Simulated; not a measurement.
# Ti3Al (P-6m2): notebook

Runs on Ti3Al. Level: LDA. Tasks: single point, equation of state.

All numbers are computed with an electronic-structure code; they aren't measurements. Logs are shortened: lines on timing, memory, paths and dates and some standing lists are left out, and cuts for length are marked.

### Step 1. The crystal as given

It takes space group P-6m2 (No. 187, hexagonal). Conventional cell: a = 2.928 Å, b = 2.928 Å, c = 9.226 Å, α = 90.00°, β = 90.00°, γ = 120.00°. Ti (site symmetry 3m) has 9 Ti at 2.86 to 2.93 Å and 3 Al at 2.86 Å as nearest neighbours. Around Ti (site symmetry -6m2) lie 12 Ti at 2.86 to 2.93 Å. Al (site symmetry -6m2) has 6 Ti at 2.86 Å and 6 Al at 2.93 Å as nearest neighbours.

The cell comes from a database or a generator and needn't be the stable form of this composition.

### Step 2. Single point, LDA, 16.09 Å³/atom (volume scaled by 0.94)

Input file input.yaml:

```yaml
crystal:
  lattice:
    - [2.8677796942, 0.0, 0.0]
    - [-1.4338898471, 2.4835700677, 0.0]
    - [0.0, 0.0, 9.0380160492]
  atoms:
    - { symbol: Ti, position: [0.3333333333, 0.6666666667, 0.249406] }
    - { symbol: Ti, position: [0.3333333333, 0.6666666667, 0.750594] }
    - { symbol: Ti, position: [0.6666666667, 0.3333333333, 0.0] }
    - { symbol: Al, position: [0.6666666667, 0.3333333333, 0.5] }
hamiltonian:
  xc: lda
  pseudopotentials: { kind: paw }
kpoints:
  mp_grid: { grid: [10, 10, 3] }
scf:
  occupations: { method: fermi_dirac, width: 0.05 }
output:
  forces: true
  stress: true
  eigenvalues: true
```

Potentials or basis: built-in PAW.

Run with:

```sh
$ dft run input.yaml --threads 2 --pin off --max-ram 5632MiB --backend cpu --events-out ev --progress --plain --runs-dir out
```

Log:

```text
Warning: RAYON_NUM_THREADS=2 ignored (pool sized by the plan → 2); use --threads N
Engine: dft, x86_64-unknown-linux-gnu
Pseudopotentials: kind: paw
Pseudopotential: Ti, paw, valence charge 12, recommended cutoff 420 eV (normal), Ti.paw
Pseudopotential: Al, paw, valence charge 3, recommended cutoff 420 eV (normal), Al.paw
Functional definition: SPW92
  exchange = slater_x
  correlation = pw_c
Crystal: 4 atoms, lattice volume = 64.372 Å³
Basis set: ecut = 420 eV, 1267 PW (Γ)
Bands: 24, of which v1, the nominal top of the filled ones, is band 20 counted from 1 (19 counted from 0)
Symmetry: 12 space group operations
Space group: P-6m2 (ITA 187), of the structure as read, at distance tolerance 4.0e-5 Å
k-points: 28 of 300 (time reversal used)
Non-local potential: Ti, projectors of the file, l = 0: 3, l = 1: 2, l = 2: 3, l = 3: 1
Non-local potential: Al, projectors of the file, l = 0: 2, l = 1: 2, l = 2: 1
PAW form: soft (Blöchl's): semilocal exchange-correlation on the pseudo side does not see the compensation charge
PAW frozen core: Ti, regenerated for the run's functional, and the local potential with it (the file was generated under x = pbe(κ = 0.804, μ = 0.2195149727645171), c = pbe(β = 0.06672455060314922))
PAW frozen core: Al, regenerated for the run's functional, and the local potential with it (the file was generated under x = pbe(κ = 0.804, μ = 0.2195149727645171), c = pbe(β = 0.06672455060314922))
PAW one-centre angular grid: Ti, 590 points (default); XC on 64 Gauss nodes
PAW one-centre angular grid: Al, 110 points (default); XC on 64 Gauss nodes
Initial density: superposition of atomic densities (neutral atoms: chi_scale 0, normalization atom), corrected by the library's trained network
Initial wavefunctions: pseudopotential atomic-orbital guess
Functional: x = slater, c = lda
SCF iter   1: F=—  HF=-7864.309004 eV  |F-HF|=—  |Δ(HF+E_count)|=         —  Δρ=7.47e-3  dr2=3.44e-2  ethr=1.77e-3  ⟨swp⟩=5.3  Hψ=2871  notcnv=0
preconditioner: auto → none  [metal: Δε(μ)=0.045 eV  Ē_g=3.013 eV  σ=0.050 eV  W_gap=0.22  n_scr=6 (ndim 8)  ℏωp=17.9 eV  f_vac=0.000  D(μ)=3.18/eV (n_scr^D=38)  sad-step TF]
SCF iter   2: F=—  HF=-7864.303344 eV  |F-HF|=—  |Δ(HF+E_count)|=   5.66e-3  Δρ=3.92e-3  dr2=1.37e-2  ethr=8.81e-5  ⟨swp⟩=2.0  Hψ=1000  notcnv=0
SCF iter   3: F=—  HF=-7864.301738 eV  |F-HF|=—  |Δ(HF+E_count)|=   1.61e-3  Δρ=1.02e-3  dr2=3.12e-3  ethr=3.51e-5  ⟨swp⟩=2.0  Hψ=915  notcnv=0
SCF iter   4: F=—  HF=-7864.301498 eV  |F-HF|=—  |Δ(HF+E_count)|=   2.41e-4  Δρ=4.96e-4  dr2=1.93e-3  ethr=7.99e-6  ⟨swp⟩=2.0  Hψ=889  notcnv=0
SCF iter   5: F=—  HF=-7864.301329 eV  |F-HF|=—  |Δ(HF+E_count)|=   1.69e-4  Δρ=1.94e-4  dr2=4.78e-5  ethr=4.95e-6  ⟨swp⟩=1.6  Hψ=750  notcnv=0
SCF iter   6: F=—  HF=-7864.301323 eV  |F-HF|=—  |Δ(HF+E_count)|=   6.42e-6  Δρ=5.01e-5  dr2=1.68e-6  ethr=1.22e-7  ⟨swp⟩=1.9  Hψ=783  notcnv=0
SCF iter   7: F=—  HF=-7864.301323 eV  |F-HF|=—  |Δ(HF+E_count)|=   2.45e-7  Δρ=1.11e-5  dr2=1.37e-7  ethr=4.30e-9  ⟨swp⟩=2.1  Hψ=821  notcnv=0
SCF iter   8: F=-7864.301323 eV  HF=-7864.301323 eV  |F-HF|=2.96e-9  |Δ(HF+E_count)|=   2.53e-8  Δρ=1.62e-6  dr2=4.21e-9  ethr=2.56e-10  ⟨swp⟩=4.1  Hψ=2011  notcnv=0
SCF 1 converged in 8 iterations: F = -7864.301323 eV  dr2 = 4.21e-9
SCF converged after 8 iterations
Free energy (F): -7864.301323 eV
Harris-Foulkes:  -7864.301323 eV  (|F-HF|=2.96e-9)
Internal energy: -7864.272643 eV  (E = F + TS)
E sigma→0 (E₀):  -7864.286983 eV
Entropy (-TS):   -0.028679 eV (-7.170 meV/atom)
Fermi energy:    12.419749 eV
--- Per-component energies (eV) ---
  E_band       = -466.551120
  E_kinetic    = 844.532411
  E_local      = -3450.273639  (includes V_loc(G=0)·N_el)
  E_nonlocal   = 47.400733
  E_hartree    = 1503.917655
  E_xc         = -330.937611
  E_vxc        = -396.301188  (∫ρ·V_xc dr)
  E_paw        = -3440.830994  (= ΣΔE_a)
  E_vpaw       = -519.745098  (= ΣTr[D̂ρ^β])
  E_aug_tail   = 0.000300  (compensation charges beyond the density's cutoff)
  E_ewald      = -3039.115065
  E_core_change = 1.033568  (= ΣΔE_core)
  E_smearing   = -0.028679  (= −TS)
  E_closure    = 0.000000  (closes the sum)
  Σ components = -7864.301323   (vs F -7864.301323, Δ=0.00e0)
--- Forces (eV/Å), atoms counted from 1 ---
  atom   1  Ti    -0.00000000     0.00000000    -0.10202362
  atom   2  Ti    -0.00000000     0.00000000     0.10202362
  atom   3  Ti     0.00000000    -0.00000000     0.00000000
  atom   4  Al    -0.00000000     0.00000000     0.00000000
  max |Σ_I F_I| component: 6.01e-17 eV/Å
--- Stress (GPa, compression-positive) ---
       -0.607547      -0.000000      -0.000000
       -0.000000      -0.607547       0.000000
       -0.000000      -0.000000       0.208035
  P = ⅓ Tr σ = -0.3357 GPa (-3.357 kbar)
--- Band table (eV; the first three rows and the last of 28) ---
  k-point 0: bands = ["-43.5902", "-43.5220", "-43.4469", "-20.4944", "-20.1766", "-19.8218", "-19.7873", "-19.7873", "-19.7366", "-19.7366", "-19.6911", "-19.6911", "3.7687", "7.3665", "7.5826", "9.8455", "11.6796", "13.0402", "13.1785", "13.2493", "13.2493", "13.3498", "13.3498", "13.6876"]
  k-point 1: bands = ["-43.5901", "-43.5220", "-43.4469", "-20.4956", "-20.1740", "-19.8232", "-19.7873", "-19.7873", "-19.7367", "-19.7367", "-19.6910", "-19.6910", "3.8009", "6.7166", "8.5971", "9.5729", "11.4530", "12.9729", "13.2066", "13.2518", "13.2518", "13.3439", "13.3439", "13.6950"]
  k-point 2: bands = ["-43.5775", "-43.5124", "-43.4405", "-20.4737", "-20.1778", "-19.8593", "-19.8395", "-19.8050", "-19.7610", "-19.7500", "-19.7461", "-19.7000", "4.0062", "7.6274", "7.8472", "10.0866", "11.7214", "12.6303", "12.9560", "13.0932", "13.2877", "13.4399", "13.5034", "13.6027"]
  k-point 27: bands = ["-43.4165", "-43.4102", "-43.3971", "-20.3405", "-20.3252", "-20.2551", "-20.1470", "-20.1280", "-20.0685", "-20.0185", "-19.9019", "-19.8835", "9.4124", "10.6739", "10.8740", "10.9593", "11.2091", "11.2987", "11.6013", "11.7436", "12.3122", "12.4563", "12.6442", "14.1521"]
```

Run time: 3.8 s. Hardware: 2 threads of Intel Xeon at 2.50GHz (Skylake/Cascade Lake), shared host; peak memory 0.34 GiB.

Results:

```yaml
Free_energy: -7864.3013 eV
Pressure: -0.3 GPa
Largest_force: 0.102 eV/Å
Band_gap_on_the_k_mesh: none (metal or under the smearing width)
```

Caveat: the PAW data sets come from PBE, with cores solved anew for the run's functional, which leaves a small shift of forces and pressure.

### Step 3. Single point, LDA, 16.44 Å³/atom (volume scaled by 0.96)

Changes to input.yaml since step 2:

```diff
@@ -2,5 +2,5 @@
   lattice:
-    - [2.8677796942, 0.0, 0.0]
-    - [-1.4338898471, 2.4835700677, 0.0]
-    - [0.0, 0.0, 9.0380160492]
+    - [2.8879759913, 0.0, 0.0]
+    - [-1.4439879956, 2.501060574, 0.0]
+    - [0.0, 0.0, 9.1016661466]
   atoms:
```

Potentials or basis: built-in PAW.

Run with:

```sh
$ dft run input.yaml --threads 2 --pin off --max-ram 5632MiB --backend cpu --events-out ev --progress --plain --runs-dir out
```

Run time: 3.7 s. Hardware: 2 threads of Intel Xeon at 2.50GHz (Skylake/Cascade Lake), shared host; peak memory 0.34 GiB.

The run converged. Its results:

| Item | Value |
| --- | --- |
| Free energy | -7864.2878 eV |
| Pressure | -2.8 GPa |
| Largest force | 0.114 eV/Å |
| Band gap on the k mesh | none (metal or under the smearing width) |

Caveat: the PAW data sets come from PBE, with cores solved anew for the run's functional, which leaves a small shift of forces and pressure.

### Step 4. Single point, LDA, 16.78 Å³/atom (volume scaled by 0.98)

Changes to input.yaml since step 3:

```diff
@@ -2,5 +2,5 @@
   lattice:
-    - [2.8879759913, 0.0, 0.0]
-    - [-1.4439879956, 2.501060574, 0.0]
-    - [0.0, 0.0, 9.1016661466]
+    - [2.9078936965, 0.0, 0.0]
+    - [-1.4539468482, 2.5183098127, 0.0]
+    - [0.0, 0.0, 9.1644382416]
   atoms:
@@ -21 +21,5 @@
   eigenvalues: true
+  write_density: true
+  write_potential: true
+  elf: true
+  volumetric_format: npy
```

Run with:

```sh
$ dft run input.yaml --threads 2 --pin off --max-ram 5632MiB --backend cpu --events-out ev --progress --plain --runs-dir out
```

Wall time 4.9 s (2 threads of Intel Xeon at 2.50GHz (Skylake/Cascade Lake), shared host); peak memory 0.34 GiB.

Results (log left out):

```yaml
Free_energy: -7864.2540 eV
Pressure: -5.0 GPa
Largest_force: 0.126 eV/Å
Band_gap_on_the_k_mesh: none (metal or under the smearing width)
```

Caveat: the PAW data sets come from PBE, with cores solved anew for the run's functional, which leaves a small shift of forces and pressure.

### Step 5. Single point, LDA, 17.12 Å³/atom

Changes to input.yaml since step 4:

```diff
@@ -2,5 +2,5 @@
   lattice:
-    - [2.9078936965, 0.0, 0.0]
-    - [-1.4539468482, 2.5183098127, 0.0]
-    - [0.0, 0.0, 9.1644382416]
+    - [2.9275422229, 0.0, 0.0]
+    - [-1.4637711114, 2.5353259357, 0.0]
+    - [0.0, 0.0, 9.226362]
   atoms:
@@ -21,5 +21 @@
   eigenvalues: true
-  write_density: true
-  write_potential: true
-  elf: true
-  volumetric_format: npy
```

Run with:

```sh
$ dft run input.yaml --threads 2 --pin off --max-ram 5632MiB --backend cpu --events-out ev --progress --plain --runs-dir out
```

Wall time 3.8 s (2 threads of Intel Xeon at 2.50GHz (Skylake/Cascade Lake), shared host); peak memory 0.34 GiB.

The run converged. Its results:

```
Free energy            : -7864.2022 eV
Pressure               : -7.1 GPa
Largest force          : 0.138 eV/Å
Band gap on the k mesh : none (metal or under the smearing width)
```

Caveat: the PAW data sets come from PBE, with cores solved anew for the run's functional, which leaves a small shift of forces and pressure.

### Step 6. Single point, LDA, 17.46 Å³/atom (volume scaled by 1.02)

Changes to input.yaml since step 5:

```diff
@@ -2,5 +2,5 @@
   lattice:
-    - [2.9275422229, 0.0, 0.0]
-    - [-1.4637711114, 2.5353259357, 0.0]
-    - [0.0, 0.0, 9.226362]
+    - [2.9469304848, 0.0, 0.0]
+    - [-1.4734652423, 2.552116663, 0.0]
+    - [0.0, 0.0, 9.2874655158]
   atoms:
```

Potentials or basis: built-in PAW.

Run with:

```sh
$ dft run input.yaml --threads 2 --pin off --max-ram 5632MiB --backend cpu --events-out ev --progress --plain --runs-dir out
```

Run time: 4.1 s. Hardware: 2 threads of Intel Xeon at 2.50GHz (Skylake/Cascade Lake), shared host; peak memory 0.34 GiB.

It converged, with:

```yaml
Free_energy: -7864.1338 eV
Pressure: -8.9 GPa
Largest_force: 0.149 eV/Å
Band_gap_on_the_k_mesh: none (metal or under the smearing width)
```

Caveat: the PAW data sets come from PBE, with cores solved anew for the run's functional, which leaves a small shift of forces and pressure.

### Step 7. Single point, LDA, 17.80 Å³/atom (volume scaled by 1.04)

Changes to input.yaml since step 6:

```diff
@@ -2,5 +2,5 @@
   lattice:
-    - [2.9469304848, 0.0, 0.0]
-    - [-1.4734652423, 2.552116663, 0.0]
-    - [0.0, 0.0, 9.2874655158]
+    - [2.9660669332, 0.0, 0.0]
+    - [-1.4830334666, 2.5686893135, 0.0]
+    - [0.0, 0.0, 9.3477754233]
   atoms:
```

Run with:

```sh
$ dft run input.yaml --threads 2 --pin off --max-ram 5632MiB --backend cpu --events-out ev --progress --plain --runs-dir out
```

It took 4.4 s on 2 threads of Intel Xeon at 2.50GHz (Skylake/Cascade Lake), shared host; peak memory 0.34 GiB.

Results (log left out):

```
Free energy            : -7864.0506 eV
Pressure               : -10.5 GPa
Largest force          : 0.160 eV/Å
Band gap on the k mesh : none (metal or under the smearing width)
```

Caveat: the PAW data sets come from PBE, with cores solved anew for the run's functional, which leaves a small shift of forces and pressure.

### Step 8. Single point, LDA, 18.15 Å³/atom (volume scaled by 1.06)

Changes to input.yaml since step 7:

```diff
@@ -2,5 +2,5 @@
   lattice:
-    - [2.9660669332, 0.0, 0.0]
-    - [-1.4830334666, 2.5686893135, 0.0]
-    - [0.0, 0.0, 9.3477754233]
+    - [2.9849595887, 0.0, 0.0]
+    - [-1.4924797943, 2.5850508331, 0.0]
+    - [0.0, 0.0, 9.4073169995]
   atoms:
```

Run with:

```sh
$ dft run input.yaml --threads 2 --pin off --max-ram 5632MiB --backend cpu --events-out ev --progress --plain --runs-dir out
```

Wall time 3.9 s (2 threads of Intel Xeon at 2.50GHz (Skylake/Cascade Lake), shared host); peak memory 0.34 GiB.

Results (log left out):

```
Free energy            : -7863.9539 eV
Pressure               : -12.0 GPa
Largest force          : 0.171 eV/Å
Band gap on the k mesh : none (metal or under the smearing width)
```

Caveat: the PAW data sets come from PBE, with cores solved anew for the run's functional, which leaves a small shift of forces and pressure.

### Step 9. Equation of state, LDA

Potentials or basis: built-in PAW.

No new run: the results of the series are fitted here.

What came out:

```
Equilibrium volume                        : 16.05 Å³/atom (rough: see the caveat)
Bulk modulus at fixed shape and positions : 124 GPa (rough)
```

Energy against volume, from the lowest point:
```tsv
volume (Å³/atom)	energy (meV/atom)
16.093	0.00
16.435	3.39
16.778	11.82
17.120	24.79
17.463	41.88
17.805	62.69
18.147	86.86
```

Caveat: the minimum lies near or beyond the end of the volumes run; the cell was scaled at fixed shape and fractional positions, which overstates the stiffness of a crystal with free parameters, most of all of layers and chains.
